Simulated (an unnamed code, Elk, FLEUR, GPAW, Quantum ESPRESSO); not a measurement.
**KI: energy against volume and a worked fit**

Space group Fm-3m (No. 225). a = 7.066 Å, b = 7.066 Å, c = 7.066 Å, α = 90.00°, β = 90.00°, γ = 90.00°
```tsv
atom	site	symmetry	x	y	z
I	4b	m-3m	0.5000	0.0000	0.0000
K	4a	m-3m	0.0000	0.0000	0.0000
```

The cell was scaled at fixed shape and fractions and run with FLEUR, all-electron, FLAPW; PBEsol, k mesh 7 × 7 × 7 on the cell of 2 atoms, fermi-dirac occupations of 0.05 eV, no spin polarisation, no spin-orbit coupling. Energies are those that the program minimises, any entropy of the smearing included.

```tsv
V (Å³/atom)	energy over the lowest row (meV/atom)
41.4453	2.298
42.3272	0.389
43.2090	0.000
44.0908	0.955
44.9726	?
45.8544	6.269
46.7362	10.384
```

Fit the third-order Birch-Murnaghan form, give V0, B0 and B′, and predict the energy left open.

With y = (V0/V)^(2/3), E = E0 + (9 V0 B0/16) [(y - 1)³ B′ + (y - 1)² (6 - 4y)]. Least squares through the rows shown give V0 = 43.0091 Å³/atom, E0 = -0.034 meV, B0 = 12.20 GPa (1 eV/Å³ = 160.218 GPa) and B′ = 5.00, with a largest miss of 0.003 meV. At V = 44.9726 the form with these constants gives 3.087 meV; the run gave 3.090 meV an atom. Other set-ups at this level, from all their volumes (Å³/atom, GPa): Elk, all-electron APW+lo, large basis: V0 43.009, B0 12.2; GPAW, PAW data sets generated for this functional: V0 42.971, B0 12.16; the unnamed code, all-electron LAPW, scalar-relativistic: V0 43.005, B0 12.16; Quantum ESPRESSO, PseudoDojo 0.4.1 SR PBEsol standard: V0 42.991, B0 12.17.

Wall time of the runs with 2 atoms in the input, where recorded: PBEsol equation of state in the unnamed code, 36 s on one thread. They ran on various Arm Neoverse and Intel Xeon processors. Each time covers all that its run computed. The hosts were shared, and the unnamed code was a development build. Quantum ESPRESSO was version 7.5.
